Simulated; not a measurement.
Crystal: AgAu.

```
CELL_PARAMETERS angstrom
2.93517 0.00000 0.00000
-1.46758 2.54193 0.00000
0.00000 0.00000 4.69691
ATOMIC_POSITIONS crystal
Au 0.66667 0.33333 0.00000
Ag 0.00000 0.00000 0.50000
```

The cell comes from a database or a generator and needn't be the stable form of this composition.

Base run:

```yaml
Program: an electronic-structure code
Functional: PBE
Potentials_or_basis: all-electron LAPW, scalar-relativistic
Cutoff: 242 eV (chosen from the basis error)
Basis_error_allowed: 0.001 eV/atom
k_mesh: 10 × 10 × 6
Occupations: fermi-dirac, width 0.05 eV
Spin: no spin polarisation
```

Its results: pressure 2.9 GPa.

**Question.** The run is repeated on the same cell with these changes: functional from PBE to LDA. What comes out?

**Answer.** Pressure -9.3 GPa.

LDA binds more tightly than PBE, so the same cell stands under less pressure.

Wall times with 2 atoms in the input: PBE band structure, 63 s; LDA band structure, 64 s. They ran on one thread of Intel Xeon at 2.7 GHz. The times give a sense of scale, and aren't a controlled comparison. The hosts were shared, and the program was a development build.
